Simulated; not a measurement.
Set up this calculation, as the native input.

- Task: relaxation of cell and atoms
- Functional: PBEsol
- Dispersion: D4
- Potentials or basis: built-in PAW
- Cutoff: 420 eV (not typed: the program's choice for these potentials)
- k mesh: 9 × 9 × 9
- Occupations: fermi-dirac, width 0.05 eV
- Spin: collinear spin, ferromagnetic start
- Starting moments: [0.0, 3.0, 0.0, 0.0] μB

Crystal: CrAgS2.

```xyz
4
Lattice="1.7487 1.0096 6.8270 -1.7487 1.0096 6.8270 0.0000 -2.0192 6.8270" Properties=species:S:1:pos:R:3 pbc="T T T"
Ag    0.0000    0.0000   17.2860
Cr    0.0000    0.0000    0.0000
S     0.0000    0.0000    5.4459
S     0.0000    0.0000   14.9245
```

One way to write it, as run:

input.yaml

```yaml
crystal:
  lattice:
    - [1.7487, 1.0096124157, 6.827]
    - [-1.7487, 1.0096124157, 6.827]
    - [0.0, -2.0192248315, 6.827]
  atoms:
    - { symbol: Ag, position: [0.844, 0.844, 0.844] }
    - { symbol: Cr, position: [0.0, 0.0, 0.0], spin: 3.0 }
    - { symbol: S, position: [0.2659, 0.2659, 0.2659] }
    - { symbol: S, position: [0.7287, 0.7287, 0.7287] }
hamiltonian:
  xc: pbesol
  pseudopotentials: { kind: paw }
  dispersion: d4
magnetization:
  spin_polarized: true
kpoints:
  mp_grid: { grid: [9, 9, 9] }
scf:
  occupations: { method: fermi_dirac, width: 0.05 }
output:
  forces: true
  stress: true
relax:
  f_tol: 0.01
  max_steps: 40
  cell: { stress_tol: 0.05 }
```

Potentials or basis: built-in PAW.

The run is started by

```console
$ dft run input.yaml --threads 2 --pin off --max-ram 5632MiB --backend cpu --events-out ev --progress --plain --runs-dir out
```

It gave:

```yaml
Relaxed_volume: 16.99 Å³/atom
Relaxed_cell: a = 6.934 Å, b = 6.934 Å, c = 6.934 Å, α = 28.70°, β = 28.70°, γ = 28.70°
Space_group_after_relaxing_to_0.05_Å: R3m (No. 160)
Energy_gained_by_relaxing: 25.8 meV/atom
Ionic_steps: 5
Pressure_after_relaxing: 0.0 GPa
Largest_force_after_relaxing: 0.003 eV/Å
Net_moment: 3.00 μB per cell
Absolute_moment: 3.18 μB per cell
Site_moments: Ag +0.02; Cr +2.57; S +0.00, -0.04 μB
```

Caveat: the plane-wave basis is chosen anew once the cell has moved, so the energies of steps on either side of that aren't comparable; a cell with one magnetic atom can't hold antiferromagnetic order, which such compounds often take; the PAW data sets come from PBE, with cores solved anew for the run's functional, which leaves a small shift of forces and pressure.

Wall time 42 s on 2 threads of Intel(R) Xeon(R) Platinum 8488C (Sapphire Rapids), with other jobs on the host, peak memory 0.62 GiB.
